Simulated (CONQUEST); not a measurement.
# TiSe2: equation of state with PBEsol

Crystal: TiSe2.

```
Se Ti
1.0
     3.53600    0.00000    0.00000
     0.00000    6.00400    0.00000
     0.00000    0.00000    6.12453
Se Ti
4 2
Cartesian
  0.0000 4.4718 2.0415
  1.7680 4.4718 5.1038
  0.0000 1.5322 4.0830
  1.7680 1.5322 1.0208
  0.0000 0.0000 0.0000
  1.7680 0.0000 3.0623
```

| Property | Result |
| --- | --- |
| Program | CONQUEST 1.3 |
| Task | equation of state |
| Functional | PBEsol |
| Potentials or basis | PseudoDojo NC PBEsol, DZP, grid of 40 × 64 × 64 points |
| k mesh | 8 × 5 × 5 |
| Occupations | fermi-dirac, width 0.05 eV |
| Spin | no spin polarisation |
| Solver | diagonalisation |
| SCF tolerance | 1e-06 |

- Equilibrium volume: 21.38 Å³/atom
- Bulk modulus at fixed shape and positions: 91 GPa
- Pressure derivative of the bulk modulus: 4.3 (rough: it moves with the points fitted)

Energy against volume, from the lowest point:
```csv
volume (Å³/atom),energy (meV/atom)
20.371,14.38
20.804,4.36
21.237,0.00
21.671,0.83
22.104,6.37
22.538,16.05
22.971,29.41
```

All runs of the series together: 21 min on 1 thread of Intel(R) Xeon(R) Platinum 8259CL CPU @ 2.50GHz (Skylake/Cascade Lake), on a shared host.

Caveat: the DZP basis gives volumes some 2 % larger than converged bases do, and moduli off by several per cent; the cell was scaled at fixed shape and fractional positions, which overstates the stiffness of a crystal with free parameters, most of all of layers and chains; this functional lacks dispersion, which binds the layers, so the pressure and a relaxed spacing across them are unreliable; the basis of atomic orbitals isn't converged, which shifts pressures, moduli and gaps.
